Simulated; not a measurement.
## FeSi: the effect of strain

The system is FeSi.

```
Fe Si
1.0
     4.55070    0.00000    0.00000
     0.00000    4.55070    0.00000
     0.00000    0.00000    4.50519
Fe Si
4 4
Direct
  0.86348 0.63652 0.36348
  0.63652 0.36348 0.86348
  0.36348 0.86348 0.63652
  0.13652 0.13652 0.13652
  0.15760 0.34240 0.65760
  0.34240 0.65760 0.15760
  0.65760 0.15760 0.34240
  0.84240 0.84240 0.84240
```

Alike in all runs:

```yaml
Program: an electronic-structure code
Task: single point
Functional: PBEsol
Potentials_or_basis: built-in PAW
Cutoff: "420 eV (not typed: the program's choice for these potentials)"
k_mesh: 5 × 5 × 5
Occupations: fermi-dirac, width 0.05 eV
Spin: collinear spin, ferromagnetic start
Starting_moments: "[3.0, 3.0, 3.0, 3.0, 0.0, 0.0, 0.0, 0.0] μB"
Kind_of_strain: uniaxial
```

```csv
strain,pressure (GPa),moment (μB),largest force (eV/Å)
-0.01,-15.7,3.21,0.08
0,-17.0,3.50,0.09
0.01,-18.3,3.67,0.12
0.02,-19.6,3.78,0.16
0.04,?,?,?
```

What does the run with strain 0.04 give?

Pressure -21.9 GPa; moment 3.92 μB; largest force 0.24 eV/Å.

Worked out: A straight line through the other rows of the pressure, of slope -130 GPa per unit of strain, extrapolates to -22.2 GPa, against the run's -21.9. A parabola through the other rows of the moment, of slope -12.7 μB per unit of strain there, extrapolates to 3.70 μB, against the run's 3.92. A parabola through the other rows of the largest force, of slope 7.95 eV/Å per unit of strain there, extrapolates to 0.29 eV/Å, against the run's 0.24.

Caveats: the PAW data sets come from PBE, with cores solved anew for the run's functional, which leaves a small shift of forces and pressure.

Cost: 5 timed runs behind this (PBEsol single point; inputs of 8 atoms) took 6.8 to 16 s of wall time each (median 11 s), on 4 threads of Arm Neoverse V2. Launch command: `dft run input.yaml --threads 4 --pin off --max-ram 11264MiB --backend cpu --events-out ev --progress --plain --runs-dir out`. The hosts were shared, and the program was a development build.
